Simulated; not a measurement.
**EuMg2Bi2: Bi vacancy**

Level of theory: PBE, collinear spin, scalar-relativistic; plane waves to 420 eV (PAW set soft_2), k-mesh 3×3×3.

The relaxed host crystal (no gap at this level of theory):

```
Eu Mg Bi
1.0
     4.83631    0.00000    0.00000
    -2.41816    4.18837    0.00000
     0.00000    0.00000    7.84879
Eu Mg Bi
1 2 2
Direct
  0.00000 0.00000 0.00000
  0.66667 0.33333 0.62876
  0.33333 0.66667 0.37124
  0.66667 0.33333 0.24647
  0.33333 0.66667 0.75353
```

Supercell of 20 atoms, rows of the matrix [[0,0,-1],[0,-2,0],[-2,0,0]] times the cell vectors; Bi vacancy at (0.667, 0.333, 0.246) in fractions of the cell above. Atoms are relaxed at the host's cell, from a start shaken by 0.05 Å near the defect. The cell loses 1 of its 8 Bi, so this is a heavily defective crystal.

Problem. How does the lattice relax around the defect?

Solution. Distances from the empty Bi site (Å), by shell of the perfect crystal:

```csv
shell,perfect crystal,"relaxed, charge 0"
4 Mg,2.97 (2.96 to 3.00),2.73 (2.69 to 2.80)
3 Eu,3.40,3.43 (3.41 to 3.44)
```

| charge | moment of the cell (μB) | gap of the cell on the mesh (eV) |
| --- | --- | --- |
| 0 | 28.42 | 0.00 |

At charge 0 the unpaired electrons sit on atoms with moments (μB): 4 Eu of 6.91.

Formation energy of the neutral defect: 2.65 eV, taking atoms from and to the elements' standard states (no corrections for gases), so it belongs to those chemical potentials alone.

Caveats: 4f shell without a U, which puts 4f levels too near the Fermi level; open f or d shells may hold a state above the lowest; small supercell, so energies and levels can be off by tenths of an eV; one random start near the defect, so other minima are possible.

Wall times, where recorded: PBE cell relaxation (5 atoms), 19 s; PBE single point (20 atoms), 21 s; PBE relaxation (19 atoms), 3.5 min. They ran on 8 threads of Intel Xeon Platinum 8488C (Sapphire Rapids). Launch command: `dft run input.yaml --threads 8 --pin off --max-ram 14336MiB --backend cpu --events-out ev --progress --plain --runs-dir out`. Each time covers all that its run computed. The machines were shared, and the program was a development build.
